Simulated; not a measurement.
**BaTiO₃, one structure, two calculations**

Cell: a COD entry, ions relaxed with PBE at fixed cell.

```cif
data_structure
_symmetry_space_group_name_H-M 'P 1'
_symmetry_Int_Tables_number 1
_cell_length_a 3.9998
_cell_length_b 3.9998
_cell_length_c 4.0180
_cell_angle_alpha 90.000
_cell_angle_beta 90.000
_cell_angle_gamma 90.000
_cell_volume 64.28
loop_
_atom_site_label
_atom_site_type_symbol
_atom_site_fract_x
_atom_site_fract_y
_atom_site_fract_z
_atom_site_occupancy
Ba1 Ba 0.00000 0.00000 0.99703 1
Ti2 Ti 0.50000 0.50000 0.48265 1
O3 O 0.50000 0.50000 0.02227 1
O4 O 0.50000 0.00000 0.51302 1
O5 O 0.00000 0.50000 0.51302 1
```

Atoms are numbered from 1 in the order listed; like atoms form one site, named after its first atom.

First run. Method: Kohn–Sham DFT, PBE, plane waves and PAW, scalar-relativistic, 420 eV cutoff, Γ-centred 8×8×8 k-points, Fermi–Dirac smearing 0.02 eV.

```tsv
site	atom	V_zz (10²¹ V/m²)	η
Ba	1	-0.69	0.00
Ti	2	-0.10	0.00
O3	3	1.59	0.00
O4	4	2.80	0.05
```

Second run. The same atoms and settings, except that the functional is LDA.

**Question.** What does the second run give?

**Answer.** 

```csv
site,atom,V_zz,η,change of V_zz
Ba,1,-0.70,0.00,-0.01
Ti,2,-0.17,0.00,-0.07
O3,3,1.29,0.00,-0.30
O4,4,2.52,0.06,-0.28
```

The largest change of V_zz is on O3, from 1.59 to 1.29. In per cent, |V_zz| changes by +1 on Ba, -19 to -10 on O (all sites that start above 0.5).

Without spin–orbit coupling (the program notes it for Ba) the gradients can shift by some per cent, and by up to a factor of two, as the program warns.
For the first run: At this cell the principal stresses reach 5 GPa in size with PBE, which can matter for small gradients.
For the second run: At this cell the LDA pressure is -8 GPa, so with LDA the cell would shrink if it were relaxed.

Of two timed runs behind this (inputs of 5 atoms), the shorter needed 16 s of wall time and the longer 47 s, on one thread of Intel Xeon Platinum 8488C (Sapphire Rapids). Launch command: `dft run input.yaml --threads 1 --pin off --max-ram 3072MiB --backend cpu --events-out ev --progress --plain --runs-dir out`. The hosts were shared, and the program was a development build.
